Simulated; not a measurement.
Space group Fd-3m:1 (No. 227). a = 7.752 Å, b = 7.752 Å, c = 7.752 Å, α = 90.00°, β = 90.00°, γ = 90.00°
```
atom site symmetry x y z
  Sr    8b      -43m  0.0000  0.0000  0.5000
  Rh   16c      .-3m  0.1250  0.1250  0.1250
```

Equation of state of this SrRh₂ structure (not necessarily the ground state), with shape and atoms relaxed at each volume where symmetry leaves them free. It has no gap at any of these volumes. All numbers below come from DFT PBE, scalar-relativistic, plane waves, PAW.

Settings: cutoff 420 eV, Γ-centred mesh 8×8×8 on the computed 6-atom cell, Gaussian smearing of 0.10 eV; no spin polarisation.

| V (Å³/atom) | E − E(largest V) (meV/atom) | P (GPa) |
| --- | --- | --- |
| 17.079 | 64.96 | 18.59 |
| 17.661 | 8.53 | 12.68 |
| 18.243 | -28.18 | 7.70 |
| 18.825 | -48.28 | 3.52 |
| 19.408 | -54.41 | 0.00 |
| 19.990 | -48.80 | -2.96 |
| 20.572 | -33.32 | -5.45 |
| 21.348 | 0.00 | -8.16 |

**Question.** Fit a third-order Birch–Murnaghan equation to E(V).

**Answer.** V0 = 19.40 Å³/atom, B0 = 107 GPa, B0' = 4.7.

Cost: 8 runs of about 2.1 core-minutes in all, on Arm Neoverse V1 (shared hosts).